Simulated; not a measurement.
**Sensitivity of the gradients in MgSiH6O6 to the input**

Cell: a Materials Project structure (computed, not necessarily an observed phase).

Space group P2_1 (No. 4); a = 5.1617, b = 5.2026, c = 7.3640 Å, β = 90.08°.

```
site  Wyckoff  site symmetry       x       y       z
  Mg       2a              1  0.2472  0.0081  0.2512
  Si       2a              1  0.7480  0.5078  0.2492
  H5       2a              1  0.5415  0.3010  0.4896
  H7       2a              1  0.0354  0.2012  0.9856
  H9       2a              1  0.6964  0.0447  0.7738
 H11       2a              1  0.2263  0.4540  0.7313
 H13       2a              1  0.0658  0.3519  0.4472
 H15       2a              1  0.5877  0.1919  0.0511
 O17       2a              1  0.6328  0.4672  0.4793
 O19       2a              1  0.1331  0.0383  0.9801
 O21       2a              1  0.1092  0.3109  0.6908
 O23       2a              1  0.5582  0.1686  0.8116
 O25       2a              1  0.0510  0.3494  0.3120
 O27       2a              1  0.5978  0.2059  0.1869
```

One atom of each set is listed.

Reference run. Method: Kohn–Sham DFT, PBE, plane waves and PAW, scalar-relativistic, 420 eV cutoff, Γ-centred 5×5×4 k-points, Fermi–Dirac smearing 0.02 eV.

(1) The input is changed as follows: `basis.ecutwfc`: not typed → 300 eV. What happens to V_zz (10²¹ V/m²) and η?

Results:

(1) 

| site | V_zz reference | η reference | V_zz changed | η changed |
| --- | --- | --- | --- | --- |
| Mg | 0.56 | 0.27 | 0.55 | 0.30 |
| Si | 0.70 | 0.70 | 0.71 | 0.69 |
| H5 | 3.44 | 0.10 | 3.32 | 0.10 |
| H7 | 3.45 | 0.10 | 3.35 | 0.10 |
| H11 | 2.77 | 0.10 | 2.66 | 0.10 |
| H15 | 2.80 | 0.10 | 2.69 | 0.11 |
| O17 | 10.95 | 0.95 | 10.56 | 0.93 |
| O19 | 10.95 | 0.91 | 10.54 | 0.90 |
| O21 | 9.03 | 0.95 | 8.70 | 0.94 |
| O23 | 9.44 | 0.92 | 9.10 | 0.91 |
| O25 | 9.82 | 0.93 | 9.47 | 0.91 |
| O27 | 9.75 | 0.93 | 9.41 | 0.92 |

The largest change of V_zz is on O19, from 10.95 to 10.54. In per cent, |V_zz| changes by -3 on Mg, +2 on Si, -4 to -3 on H, -4 to -3 on O (all sites that start above 0.5). The table leaves out 2 of the 14 sites, with |V_zz| up to 3.02; their tensors move by 0.12 at most along any direction. The statements above cover all sites. SCF iterations: 7 and 7. New warnings: cutoff below recommended. In the changed run the cutoff of 300 eV lies below the one recommended for these PAW files, so its values aren't converged ones.

Time and hardware: of two timed runs behind this (inputs of 28 atoms), the shorter took 48 s of wall time and the longer 74 s, on one thread of Arm Neoverse V2. Launch command: `dft run input.yaml --threads 1 --pin off --max-ram 2560MiB --backend cpu --events-out ev --progress --plain --runs-dir out`. The hosts were shared with other jobs. The program was a development build.
